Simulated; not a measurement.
TaC:

```
Ta C
1.0
     0.00000    2.22300    2.22300
     2.22300    0.00000    2.22300
     2.22300    2.22300    0.00000
Ta C
1 1
Cartesian
  0.0000 0.0000 0.0000
  2.2230 2.2230 2.2230
```

* Program: an electronic-structure code
* Task: relaxation of cell and atoms
* Functional: BLYP
* Potentials or basis: all-electron LAPW, scalar-relativistic
* Basis error allowed: 0.001 eV/atom
* k mesh: 10 × 10 × 10
* Occupations: fermi-dirac, width 0.05 eV
* Spin: no spin polarisation

At the start: volume 10.99 Å³/atom.

Question: Where does the relaxation end?

Answer: Over 5 steps the energy falls by 29.8 meV/atom and the volume is 11.57 Å³/atom (+5.3 %); space group Fm-3m (No. 225, to 0.05 Å).

The path:
| step | energy change (eV) | largest force (eV/Å) | volume (Å³) |
| --- | --- | --- | --- |
| 1 | 0.0000 | 0.0000 | 21.97 |
| 2 | -0.0458 | 0.0000 | 23.74 |
| 3 | -0.0596 | 0.0000 | 23.19 |
| 4 | -0.0597 | 0.0000 | 23.14 |
| 5 | -0.0597 | 0.0000 | 23.14 |

Final structure:
```xyz
2
Lattice="0.0000 2.2618 2.2618 2.2618 0.0000 2.2618 2.2618 2.2618 0.0000" Properties=species:S:1:pos:R:3 pbc="T T T"
Ta    0.0000    0.0000    0.0000
C     2.2618    2.2618    2.2618
```

The BLYP cell relaxation behind this (2 atoms in its input) took 25 s of wall time on one thread of Intel Xeon Platinum 8488C (Sapphire Rapids), with a peak memory of 0.39 GiB. The host was shared with other jobs. The program was a development build.
